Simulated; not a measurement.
## From the elastic tensor of GePt3 to moduli and sound speeds

Level of theory: DFT PBEsol, scalar-relativistic, plane waves, PAW. Plane waves to 420 eV; Γ-centred k mesh 8×8×10; Fermi-Dirac smearing of 0.15 eV. No spin polarisation.

Symmetry: C2/m, No. 12, monoclinic system. Conventional cell: a = 7.834 Å, b = 7.818 Å, c = 5.479 Å, α = 90.00°, β = 134.02°, γ = 90.00°. Ge (site symmetry m) is surrounded by 6 Pt at 2.45 to 2.59 Å. Pt (site symmetry 2) has 2 Ge at 2.57 Å and 8 Pt at 2.78 to 2.85 Å as nearest neighbours. Pt (site symmetry m) is surrounded by 2 Ge at 2.45 to 2.59 Å and 8 Pt at 2.78 to 2.85 Å. Pt (site symmetry 2) has 2 Ge at 2.51 Å and 8 Pt at 2.79 to 2.84 Å as nearest neighbours.

In a metal, frequencies and elastic constants depend on the k mesh and the smearing, soft modes and shear constants most. Spin–orbit coupling is left out, which can shift energies with elements as heavy as these.

Relaxed-ion constants (GPa, on the Cartesian axes of the calculation):
C11 = 272.7, C12 = 191.6, C13 = 210.3, C15 = -22.8, C22 = 274.3, C23 = 212.6, C25 = -2.8, C33 = 295.4, C35 = -7.5, C44 = 70.2, C46 = 12.8, C55 = 74.3, C66 = 55.4 GPa; the others vanish.

Density 18.107 g/cm³; 8 atoms in 120.66 Å³.

The values that follow are for a polycrystal of randomly turned grains, by Hill's mean where one number stands.

With S = C⁻¹: B_V = (C11+C22+C33+2(C12+C13+C23))/9, G_V = (C11+C22+C33−C12−C13−C23+3(C44+C55+C66))/15, 1/B_R = S11+S22+S33+2(S12+S13+S23), 15/G_R = 4(S11+S22+S33−S12−S13−S23)+3(S44+S55+S66); Hill is their mean. Then v_l = √((B+4G/3)/ρ), v_t = √(G/ρ), v_m = [(2/v_t³+1/v_l³)/3]^(−1/3) and Θ = (ħ/k_B)·v_m·(6π²n/V)^(1/3) for n atoms in the volume V; E = 9BG/(3B+G), ν = (3B−2G)/(2(3B+G)) and A^U = 5G_V/G_R + B_V/B_R − 6.

| Property | Result |
| --- | --- |
| Bulk modulus, Voigt / Reuss / Hill | 230.2 / 226.3 / 228.3 GPa |
| Shear modulus, Voigt / Reuss / Hill | 55.2 / 49.0 / 52.1 GPa |
| Young's modulus | 145 GPa |
| Poisson ratio | 0.394 |
| Pugh ratio B/G | 4.38 (over 1.75, the rule of thumb for ductile) |
| Universal anisotropy index | 0.64 |
| Longitudinal and transverse sound speeds | 4055 and 1696 m/s |
| Debye temperature from the mean sound speed | 231 K |

Whether GePt3 exists in this form wasn't checked.

Cost: 1 run of about 3.5 core-hours, on Arm Neoverse V1 (shared hosts).

GePt3 in this structure strongly resists compression but shears easily, much like elemental platinum. The likely reason is the dense Pt framework: its largely filled 5d bands and delocalised sp electrons oppose a change of volume, while metallic bonding with little directional character puts up less resistance to a change of shape. C12, C13 and C23 lie well above the corresponding shear constants C66, C55 and C44, which fits this picture, although Ge–Pt covalency may still contribute to the stiffness.

The anisotropy is mainly one of shear, since the Voigt and Reuss bounds nearly coincide for the bulk modulus but separate clearly for the shear modulus. The low Debye temperature follows from heavy atoms combined with a small shear modulus, as the slow transverse waves dominate the mean sound speed.

The elastic tensor is positive definite, so the lattice is stable against small homogeneous strains, but this doesn't exclude phonon instabilities at finite wavevector. The high Pugh ratio suggests ductility without establishing it, because dislocation mobility, available slip systems and grain-boundary cohesion also matter in an ordered intermetallic.
